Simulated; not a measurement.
# Nb4Rh2C: pressure against volume

Nb4Rh2C, Fd-3m, a = 11.966 Å. The structure is a Materials Project entry; whether it is the stable form wasn't checked. The program: PBE, PAW, 420 eV, Γ-centred 6×6×6 mesh on 28 atoms, Gaussian smearing 0.10 eV; no spin polarisation. Shape and atoms are relaxed at each volume; pressure is positive in compression.

| V (Å³/atom) | P (GPa) |
| --- | --- |
| 13.463 | 37.76 |
| 13.922 | ? |
| 14.381 | 15.92 |
| 14.840 | 7.32 |
| 15.299 | 0.00 |
| 15.758 | -6.24 |
| 16.217 | -11.52 |
| 16.829 | -17.31 |

Take V0 = 15.299 Å³/atom, fit the third-order Birch–Murnaghan form to the other rows, and predict the missing pressure.

With the Eulerian strain f = ½[(V0/V)^(2/3) − 1] and y = P/[3f(1 + 2f)^(5/2)], the form is the line y = B0 + 1.5 B0 (B0′ − 4) f. Rows (f, y): 0.04448, 228.7; 0.02106, 227.3; 0.01026, 226.0; -0.00976, 223.9; -0.01905, 222.1; -0.03078, 219.7. Means f = 0.002702, y = 224.62; Σ(Δf)² = 0.003889, ΣΔfΔy = 0.4586; the slope is their ratio. y = 224.3 + 117.9 f GPa, so B0 = 224.3 GPa and B0′ = 4 + 2 × (117.9)/(3 × 224.3) = 4.35. At V = 13.922, f = 0.03245, y = 228.13 and P = 25.99 GPa. The run gave 25.98 GPa, so the fit is 0.01 GPa too high, within the rms miss on the fitted rows (0.07 GPa).

Cost: 8 runs of about 59 core-minutes in all, on Arm Neoverse V1 (shared hosts).